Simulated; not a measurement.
## Au: the effect of functional

Crystal: Au.

```
Au
1.0
    -1.66824    1.66824    1.66824
     1.66824   -1.66824    1.66824
     1.66824    1.66824   -1.66824
Au
1
Direct
  0.00000 0.00000 0.00000
```

This isn't the form of Au at room conditions, which is fcc.

The cell isn't the ideal one: volume scaled by 1.02.

Alike in all runs:

```yaml
Program: an electronic-structure code
Task: single point
Potentials_or_basis: all-electron LAPW, scalar-relativistic
Cutoff: 247 eV (chosen from the basis error)
Basis_error_allowed: 0.001 eV/atom
k_mesh: 11 × 11 × 11
Occupations: fermi-dirac, width 0.05 eV
Spin: no spin polarisation
```

One run gave: pressure -11.0 GPa. Which functional did it use?
A. PBEsol
B. r2SCAN
C. LDA

A.

```csv
functional,pressure (GPa)
LDA,-15.0
PBEsol,-11.0
r2SCAN,-6.5
```

Runs at the PBE level aren't shown here.

Wall times: LDA single point, 5.5 s; PBEsol single point, 6.5 s; r2SCAN single point, 9.1 s. They ran on one thread of Arm Neoverse V2. Each time covers all that its run computed. The hosts were shared, and the program was a development build.
